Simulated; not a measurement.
## Mo3S4: Field gradients at the nuclei

The cell is an entry of the Crystallography Open Database (COD), ions relaxed with PBE at fixed cell.

Space group R-3:H (No. 148); a = 9.2000, c = 10.8800 Å, γ = 120.00°.

| site | Wyckoff | site symmetry | x | y | z |
| --- | --- | --- | --- | --- | --- |
| Mo | 18f | 1 | 0.8225 | 0.8386 | 0.3895 |
| S7 | 6c | 3. | 0.0000 | 0.0000 | 0.2194 |
| S9 | 18f | 1 | 0.9690 | 0.6825 | 0.4182 |

One atom of each set is listed; the run and its k-mesh use a cell of 14 atoms with edges of 6.43, 6.43, 6.43 Å.

Level of theory: DFT, PBE, plane waves and PAW (field gradients read without the response of the frozen cores, which leaves them typically 4 to 6 % off), scalar-relativistic, 420 eV cutoff, Γ-centred 5×5×5 k-points, Fermi–Dirac smearing 0.05 eV.

V_zz is the principal component of the electric field gradient with the largest magnitude, η = (V_xx − V_yy)/V_zz and C_Q = eQV_zz/h.

⁹⁷Mo: I = 5/2, Q = 255.0 mb; ³³S: I = 3/2, Q = -69.40 mb. Q values from Pyykkö, Mol. Phys. 116, 1328 (2018).

```
site  atoms                              first shell  V_xx, V_yy, V_zz (10²¹ V/m²)     η  C_Q (MHz)
  Mo      6  5 S at 2.42–2.45 Å; also 2 Mo at 2.71 Å            -0.57, -1.65, 2.22  0.49       13.7
  S7      2                           3 Mo at 2.42 Å             0.59, 0.59, -1.19  0.00       1.99
  S9      6                      4 Mo at 2.42–2.45 Å             0.24, 3.89, -4.14  0.88       6.94
```

An axis of threefold or higher order runs through S7, so V_zz lies along it and η is zero.

The run finds no gap above 0.1 eV (a metal, or nearly one), so the gradients can move by 10 % or more with the k-mesh. Without spin–orbit coupling (the program notes it for Mo) the gradients can shift by some per cent, and by up to a factor of two, as the program warns.

The run behind this (14 atoms in its input) took 48 s of wall time on one thread of Intel Xeon 6975P-C (Granite Rapids), with a peak memory of 0.79 GiB. Launch command: `dft run input.yaml --threads 1 --pin off --max-ram 3072MiB --backend cpu --events-out ev --progress --plain --runs-dir out`. The host was shared, and the program was a development build.
